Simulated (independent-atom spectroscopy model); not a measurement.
## MgWO₄: photoelectron survey

Material: MgWO₄, density 6.852 g/cm³ (from a cell in the Crystallography Open Database). Simulated without chemical shifts from Dirac-Slater cross sections, dipole angular factors and TPP-2M paths; analyser transmission is flat. The TPP-2M gap parameter is set to 0, which shortens the paths if the solid is an insulator. At this photon energy non-dipole terms are ignored and TPP-2M is extrapolated. Listed are full shells bound by more than 14 eV, with kinetic energy above 150 eV and area above 1 % of the strongest (a doublet is listed only if both partners pass the cuts on binding and kinetic energy, and then whole if its stronger partner passes 1 %); Auger lines and the 2s levels of N, O and F are left out, and shallow levels are bands in real solids.

Conditions: photon energy 5414.7 eV, 45° between source and analyser.

```tsv
binding energy (eV)	assignment	relative intensity
31.4	W 4f7/2	3.1
33.6	W 4f5/2	2.5
36.8	W 5p3/2	3.9
45.3	W 5p1/2	2.3
75.6	W 5s	2.2
88.6	Mg 2s	1.1
243.5	W 4d5/2	23.7
255.9	W 4d3/2	17.3
423.6	W 4p3/2	25.3
490.4	W 4p1/2	13.8
532.0	O 1s	13.4
594.1	W 4s	10.9
1303.0	Mg 1s	14.9
1809.0	W 3d5/2	100.0
1872.0	W 3d3/2	72.0
2281.0	W 3p3/2	77.3
2575.0	W 3p1/2	37.5
2820.0	W 3s	23.7
```
